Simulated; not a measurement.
# TlBi2 (P6/mmm): reference runs

How does TlBi2 come out in PBEsol? The cell is run as given and disturbed.

All numbers are computed with an electronic-structure code; they aren't measurements. Logs are shortened: lines on timing, memory, paths and dates and some standing lists are left out, and cuts for length are marked.

## Step 1: Starting point

Symmetry: P6/mmm, No. 191, hexagonal system. The conventional cell has a = 5.709 Å, b = 5.709 Å, c = 3.394 Å, α = 90.00°, β = 90.00°, γ = 120.00°. Bi (site symmetry -6m2) has 5 Bi at 3.30 to 3.39 Å and 6 Tl at 3.71 Å as nearest neighbours. Tl (site symmetry 6/mmm) has 2 Tl at 3.39 Å and 12 Bi at 3.71 Å as nearest neighbours.

The cell is a database's computed one.

## Step 2: Single point, PBEsol

Input file input.yaml:

```yaml
crystal:
  lattice:
    - [5.7086645028, 0.0, 0.0]
    - [-2.8543322514, 4.9438484811, 0.0]
    - [0.0, 0.0, 3.39375558]
  atoms:
    - { symbol: Bi, position: [0.3333333333, 0.6666666667, 0.5] }
    - { symbol: Bi, position: [0.6666666667, 0.3333333333, 0.5] }
    - { symbol: Tl, position: [0.0, 0.0, 0.0] }
kpoints:
  mp_grid: { grid: [6, 6, 8] }
scf:
  occupations: { method: fermi_dirac, width: 0.05 }
hamiltonian:
  xc: pbesol
  pseudopotentials: { kind: all_electron, lapw: { basis_error: 0.001 } }
output:
  forces: true
  stress: true
  eigenvalues: true
  populations: true
```

Potentials or basis: all-electron LAPW, scalar-relativistic.

Launch:

```sh
$ dft run input.yaml --threads 2 --pin off --max-ram 8192MiB --backend cpu --events-out ev --progress --plain --runs-dir out
```

The program printed:

```text
Warning: RAYON_NUM_THREADS=2 ignored (pool sized by the plan → 2); use --threads N
Bi: projections on atomic orbitals take those of the free atom 1s2 2s2 2p6 3s2 3p6 3d10 4s2 4p6 4d10 4f14 5s2 5p6 5d10 6s2 6p3, of charge +0.00 (hamiltonian.pseudopotentials.projection_atoms)
Tl: projections on atomic orbitals take those of the free atom 1s2 2s2 2p6 3s2 3p6 3d10 4s2 4p6 4d10 4f14 5s2 5p6 5d10 6s2 6p1, of charge +0.00 (hamiltonian.pseudopotentials.projection_atoms)
LAPW: plane waves up to 6.827 Å⁻¹, error target 1.0e-3 eV per atom; small_component_spin mean_spin; Tl in spheres of 1.663 Å, 35 of its electrons in bands, Dirac shells []; Bi in spheres of 1.648 Å, 37 of its electrons in bands, Dirac shells [] (how accurate: hamiltonian.pseudopotentials.lapw.basis_error, Limitations)
Engine: dft, aarch64-unknown-linux-gnu
Pseudopotentials: kind: all_electron
Pseudopotential: Bi, LAPW, valence charge 37, lapw/all_electron/scalar/gaussian/Bi, Koelling and Harmon's equation, gaussian nucleus
Pseudopotential: Tl, LAPW, valence charge 35, lapw/all_electron/scalar/gaussian/Tl, Koelling and Harmon's equation, gaussian nucleus
Functional definition: PBEsol
  exchange = pbesol_x
  correlation = pbesol_c
Crystal: 3 atoms, lattice volume = 95.781 Å³
Basis set: ecut = 177.55778523599315 eV, 511 PW (Γ), exchange–correlation at level 2
Bands: 66, of which v1, the nominal top of the filled ones, is band 55 counted from 1 (54 counted from 0)
Symmetry: 24 space group operations
Space group: P6/mmm (ITA 191), of the structure as read, at distance tolerance 4.6e-5 Å
k-points: 35 of 288
Non-local potential: Bi, projectors of the file, none
Non-local potential: Tl, projectors of the file, none
Initial density: superposition of atomic densities (chi_scale 0.1, normalization cell, long waves kept (reshape's long-wave potential 0.01 eV rms))
Initial wavefunctions: plane waves of lowest kinetic energy (no species holds an atomic orbital)
Functional: x = pbesol(κ = 0.804, μ = 0.12345679012345678), c = pbesol(β = 0.046)
iter 1 solved again at ethr=3.33e-5 eV; its pass at ethr=1.00e-1 eV (dr2=3.63e-2 eV) is discarded
SCF iter   1: F=—  HF=-1721730.809246 eV  |F-HF|=—  |Δ(HF+E_count)|=         —  Δρ=5.73e-3  dr2=3.65e-2  ethr=3.33e-5  ⟨swp⟩=3.1  Hψ=14647  notcnv=0
preconditioner: auto → LDOS  [metal: Δε(μ)=0.037 eV  Ē_g=20.738 eV  σ=0.050 eV  W_gap=0.18  n_scr=32 (ndim 8)  ℏωp=24.9 eV  f_vac=0.036  D(μ)=1.92/eV (n_scr^D=8)  β→1.0]
iter 2 solved again at ethr=9.92e-7 eV; its pass at ethr=3.33e-5 eV (dr2=1.08e-3 eV) is discarded
SCF iter   2: F=—  HF=-1721730.789754 eV  |F-HF|=—  |Δ(HF+E_count)|=   1.95e-2  Δρ=1.28e-3  dr2=1.08e-3  ethr=9.92e-7  ⟨swp⟩=2.0  Hψ=11804  notcnv=0
SCF iter   3: F=—  HF=-1721730.776568 eV  |F-HF|=—  |Δ(HF+E_count)|=   1.32e-2  Δρ=7.48e-4  dr2=5.09e-4  ethr=9.92e-7  ⟨swp⟩=3.0  Hψ=7244  notcnv=0
SCF iter   4: F=—  HF=-1721730.773364 eV  |F-HF|=—  |Δ(HF+E_count)|=   3.20e-3  Δρ=2.78e-4  dr2=7.12e-5  ethr=4.67e-7  ⟨swp⟩=2.0  Hψ=6832  notcnv=0
SCF iter   5: F=—  HF=-1721730.773209 eV  |F-HF|=—  |Δ(HF+E_count)|=   1.55e-4  Δρ=8.87e-5  dr2=7.76e-6  ethr=6.54e-8  ⟨swp⟩=2.0  Hψ=6832  notcnv=0
SCF iter   6: F=—  HF=-1721730.773210 eV  |F-HF|=—  |Δ(HF+E_count)|=   3.95e-7  Δρ=1.96e-5  dr2=5.18e-7  ethr=7.12e-9  ⟨swp⟩=2.0  Hψ=6832  notcnv=0
SCF iter   7: F=-1721730.773208 eV  HF=-1721730.773208 eV  |F-HF|=3.03e-9  |Δ(HF+E_count)|=   1.31e-6  Δρ=7.56e-6  dr2=6.20e-8  ethr=4.76e-10  ⟨swp⟩=2.0  Hψ=6833  notcnv=0
SCF 1 converged in 7 iterations: F = -1721730.773208 eV  dr2 = 6.20e-8
SCF converged after 7 iterations
Free energy (F): -1721730.773208 eV
Harris-Foulkes:  -1721730.773208 eV  (|F-HF|=3.03e-9)
Internal energy: -1721730.758489 eV  (E = F + TS)
E sigma→0 (E₀):  -1721730.765848 eV
Entropy (-TS):   -0.014720 eV (-4.907 meV/atom)
Fermi energy:    14.757080 eV
--- Per-component energies (eV) ---
  E_band       = -7135.136019
  E_kinetic    = 1987886.190740
  E_xc         = -31505.941103
  E_electrostatic = -3678111.008126  (all electrons and nuclei)
  E_smearing   = -0.014720  (= −TS)
  E_closure    = 0.000000  (closes the sum)
  E_atoms      = -1721719.525490  (free atoms, spherical and without spin; not in F)
  Σ components = -1721730.773208   (vs F -1721730.773208, Δ=0.00e0)
  Basis errors (estimates in eV, not in F): energy 3.0e-4 per atom: plane waves 2.9e-4 (1.5e-4 summed), levels above the bands 2.5e-88, relativity 1.9e-8, radial functions 1.7e-5, core shells 1.5e-8; eigenvalues (radial functions only) 6.7e-5; not estimated: angular momenta, meshes, grids; target (lapw.basis_error) 1.0e-3; muffin-tin radii Tl 1.663 Å, Bi 1.648 Å
--- Forces (eV/Å), atoms counted from 1 ---
  atom   1  Bi    -0.00000000    -0.00000000     0.00000000
  atom   2  Bi     0.00000000     0.00000000     0.00000000
  atom   3  Tl    -0.00000000    -0.00000000     0.00000000
  max |Σ_I F_I| component: 4.63e-18 eV/Å
--- Stress (GPa, compression-positive) ---
       -1.838043       0.000000       0.000000
        0.000000      -1.838043       0.000000
        0.000000       0.000000      -1.960330
  P = ⅓ Tr σ = -1.8788 GPa (-18.788 kbar)
--- Band table (eV; the first three rows and the last of 35) ---
  k-point 0: bands = ["-138.6048", "-138.6048", "-133.7643", "-133.7643", "-133.7643", "-133.7643", "-133.7610", "-133.7610", "-133.7610", "-133.7610", "-133.7582", "-133.7582", "-133.7582", "-133.7582", "-133.7572", "-133.7572", "-112.0427", "-95.3711", "-95.3711", "-95.3689", "-95.3689", "-95.3683", "-95.3683", "-95.3682", "-76.8109", "-76.8109", "-76.8092", "-76.8092", "-76.7942", "-76.7940", "-57.2241", "-57.2222", "-57.2222", "-8.3207", "-8.2375", "-8.2375", "-8.2214", "-8.1649", "-8.1649", "-8.1544", "-8.1544", "-8.1145", "-8.1145", "1.8159", "2.9434", "3.2246", "3.2246", "3.3709", "3.3709", "4.7561", "8.6165", "11.4962", "11.4962", "12.7716", "12.7716", "16.8559", "19.9804", "21.1458", "21.1477", "21.1477", "23.3719", "25.1960", "25.2847", "25.3153", "25.3153", "25.6059"]
  k-point 1: bands = ["-138.6048", "-138.6048", "-133.7643", "-133.7643", "-133.7643", "-133.7643", "-133.7610", "-133.7610", "-133.7610", "-133.7610", "-133.7582", "-133.7582", "-133.7582", "-133.7582", "-133.7572", "-133.7572", "-112.0427", "-95.3711", "-95.3711", "-95.3689", "-95.3689", "-95.3683", "-95.3683", "-95.3682", "-76.8109", "-76.8109", "-76.8092", "-76.8092", "-76.7944", "-76.7942", "-57.2248", "-57.2222", "-57.2222", "-8.2938", "-8.2366", "-8.2366", "-8.1922", "-8.1747", "-8.1747", "-8.1536", "-8.1536", "-8.1227", "-8.1227", "1.9877", "3.0285", "3.2325", "3.2325", "3.3335", "3.3335", "4.9141", "8.7322", "11.6591", "11.6591", "13.0190", "13.0190", "15.2201", "18.3027", "20.9699", "20.9699", "21.2883", "23.2377", "23.3241", "23.3241", "24.7694", "24.7694", "25.3779"]
  k-point 2: bands = ["-138.6048", "-138.6048", "-133.7643", "-133.7643", "-133.7643", "-133.7643", "-133.7610", "-133.7610", "-133.7610", "-133.7610", "-133.7582", "-133.7582", "-133.7582", "-133.7582", "-133.7572", "-133.7572", "-112.0427", "-95.3711", "-95.3711", "-95.3689", "-95.3689", "-95.3683", "-95.3683", "-95.3682", "-76.8109", "-76.8109", "-76.8092", "-76.8092", "-76.7949", "-76.7947", "-57.2266", "-57.2221", "-57.2221", "-8.2344", "-8.2344", "-8.2287", "-8.1984", "-8.1984", "-8.1519", "-8.1519", "-8.1422", "-8.1422", "-8.1214", "2.4694", "3.2346", "3.2455", "3.2455", "3.2516", "3.2516", "5.3563", "8.9827", "12.1032", "12.1032", "13.0634", "13.7374", "13.7374", "15.7264", "18.3358", "19.8997", "19.8997", "21.1147", "21.1147", "24.2709", "24.2709", "25.9087", "25.9720"]
  k-point 34: bands = ["-138.6048", "-138.6048", "-133.7643", "-133.7643", "-133.7643", "-133.7643", "-133.7610", "-133.7610", "-133.7610", "-133.7610", "-133.7582", "-133.7582", "-133.7582", "-133.7582", "-133.7572", "-133.7572", "-112.0426", "-95.3711", "-95.3711", "-95.3689", "-95.3689", "-95.3683", "-95.3683", "-95.3683", "-76.8110", "-76.8100", "-76.8100", "-76.8090", "-76.7955", "-76.7955", "-57.2291", "-57.2219", "-57.2219", "-8.2916", "-8.2399", "-8.2162", "-8.2162", "-8.2016", "-8.2016", "-8.1633", "-8.0844", "-8.0510", "-8.0510", "3.0438", "3.0438", "3.2751", "3.2751", "3.4988", "4.7426", "4.7426", "9.8653", "10.9849", "11.0093", "11.0093", "15.1697", "15.1697", "15.9158", "17.8311", "17.8311", "19.2798", "19.6401", "23.8611", "23.8611", "24.7066", "24.7230", "24.7230"]
--- Löwdin populations: 3 sites ---
  site symbol       q [e]
     0     Bi     82.8491
     1     Bi     82.8491
     2     Tl     81.2342
  spilling = 0.000274 (of n_electrons = 247.000000)
```

It took 14 s on 2 threads of Arm Neoverse V2, shared host; peak memory 0.47 GiB.

Results:

| Item | Value |
| --- | --- |
| Free energy | -1721730.7732 eV |
| Pressure | -1.9 GPa |
| Band gap on the k mesh | none (metal or under the smearing width) |
| Loewdin charges | Bi +0.15; Tl -0.23 e |

Stress tensor (GPa, compression positive):
```
-1.84  0.00  0.00
 0.00 -1.84  0.00
 0.00  0.00 -1.96
```

Levels at points of the mesh, in eV from the Fermi level:
```
             k point  band 51  band 52  band 53  band 54  band 55  band 56  band 57  band 58  band 59  band 60
  (0.00, 0.00, 0.00)    -6.14    -3.26    -3.26    -1.99    -1.99     2.10     5.22     6.39     6.39     6.39
 (0.00, 0.00, -0.50)    -6.23    -2.15    -1.86    -1.82    -1.82    -0.43     1.33     1.33     1.91     1.91
 (0.00, -0.50, 0.00)    -7.30    -4.54    -0.62    -0.18     1.73     2.81     3.17     3.25     3.88     6.79
(0.00, -0.50, -0.50)    -5.10    -4.26    -2.73    -2.56    -2.33     1.16     2.17     2.18     3.23     4.37
```

Caveat: spin-orbit coupling is left out, which moves the levels of the heavy elements.

## Step 3: Single point, PBEsol (atoms moved at random, drawn with an rms of 0.05 Å)

input.yaml: that of step 2 with these lines changed.

```diff
@@ -6,5 +6,5 @@
   atoms:
-    - { symbol: Bi, position: [0.3333333333, 0.6666666667, 0.5] }
-    - { symbol: Bi, position: [0.6666666667, 0.3333333333, 0.5] }
-    - { symbol: Tl, position: [0.0, 0.0, 0.0] }
+    - { symbol: Bi, position: [0.332634, 0.664119, 0.500111] }
+    - { symbol: Bi, position: [0.668549, 0.33074, 0.487527] }
+    - { symbol: Tl, position: [0.000682, 0.00256, 0.0035] }
 kpoints:
```

Potentials or basis: all-electron LAPW, scalar-relativistic.

Launch:

```sh
$ dft run input.yaml --threads 2 --pin off --max-ram 8192MiB --backend cpu --events-out ev --progress --plain --runs-dir out
```

Wall time 1.8 min (2 threads of Arm Neoverse V2, shared host); peak memory 1 GiB.

It converged, with:

```
Free energy            : -1721730.7719 eV
Pressure               : -1.9 GPa
Largest force          : 0.049 eV/Å
Band gap on the k mesh : none (metal or under the smearing width)
Loewdin charges        : Bi +0.15; Tl -0.23 e
```

Forces on the atoms (eV/Å):
```
Bi   0.023  0.016 -0.003
Bi  -0.042  0.016  0.019
Tl   0.019 -0.033 -0.016
```

Stress tensor (GPa, compression positive):
```
-1.83  0.05  0.00
 0.05 -1.83  0.00
 0.00  0.00 -1.95
```

Levels at points of the mesh, in eV from the Fermi level:
```csv
k point,band 52,band 53,band 54,band 55,band 56,band 57,band 58,band 59
"(0.00, 0.00, 0.00)",-3.29,-3.23,-2.01,-1.95,2.10,5.21,6.37,6.39
"(0.00, 0.00, -0.50)",-2.15,-1.86,-1.84,-1.79,-0.43,1.29,1.36,1.91
"(0.00, -0.50, 0.00)",-4.54,-0.62,-0.18,1.73,2.81,3.17,3.26,3.89
"(0.00, -0.50, -0.50)",-4.26,-2.73,-2.56,-2.33,1.16,2.16,2.19,3.23
"(-0.50, 0.00, 0.00)",-4.53,-0.64,-0.17,1.71,2.82,3.18,3.26,3.86
"(-0.50, 0.00, -0.50)",-4.24,-2.72,-2.56,-2.32,1.16,2.15,2.19,3.21
"(-0.50, -0.50, 0.00)",-4.55,-0.61,-0.19,1.75,2.80,3.15,3.25,3.91
"(-0.50, -0.50, -0.50)",-4.27,-2.74,-2.55,-2.35,1.16,2.16,2.20,3.26
```

Caveat: spin-orbit coupling is left out, which moves the levels of the heavy elements.
